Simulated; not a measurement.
Runs of the program on AlIr. It takes space group Pm-3m (No. 221, cubic). The conventional cell has a = 2.995 Å, b = 2.995 Å, c = 2.995 Å, α = 90.00°, β = 90.00°, γ = 90.00°. Around Ir (site symmetry m-3m) lie 8 Al at 2.59 Å. Al (site symmetry m-3m) is surrounded by 8 Ir at 2.59 Å. The cell comes from a database or a generator and needn't be the stable form of this composition.

```tsv
task	level	potentials or basis	cutoff (eV)	basis error allowed	pressure (GPa)	V0 of scaled cells (Å³/atom)	B0 (GPa)
equation of state	LDA	all-electron LAPW, scalar-relativistic	-	0.001 eV/atom	-	13.08	258
band structure	PBE	all-electron PAW datasets made for the crystal	260	-	4.9	-	-
band structure	PBE	all-electron LAPW, point nuclei	247	0.001 eV/atom	4.8	-	-
band structure	PBE	all-electron LAPW, non-relativistic	247	0.001 eV/atom	(b)	-	-
band structure	PBE	all-electron LAPW, scalar-relativistic	247	0.001 eV/atom	4.9	-	-
equation of state	PBE	all-electron LAPW, scalar-relativistic	-	0.0005 eV/atom	-	13.70	(c)
equation of state	r2SCAN	all-electron LAPW, scalar-relativistic	-	0.001 eV/atom	-	(a)	250
```

Alike in all rows: no spin polarisation; cell as given; k mesh 9 × 9 × 9; smearing fermi-dirac 0.05 eV.

Task: Fill in the values left out.

Result: (a) 13.40; (b) 22.8; (c) 228.

Caveats: relativity is left out, which matters for the heavier elements (some runs).

The runs don't all hold the same shells in valence.

Wall time of the runs with 2 atoms in the input: PBE band structure (4 runs), 11 to 13 s each; PBE equation of state, 43 s; LDA equation of state, 62 s; r2SCAN equation of state, 89 s. They ran on one thread of various Arm Neoverse and Intel Xeon processors. Each time covers all that its run computed. The hosts were shared with other jobs. The program was a development build.
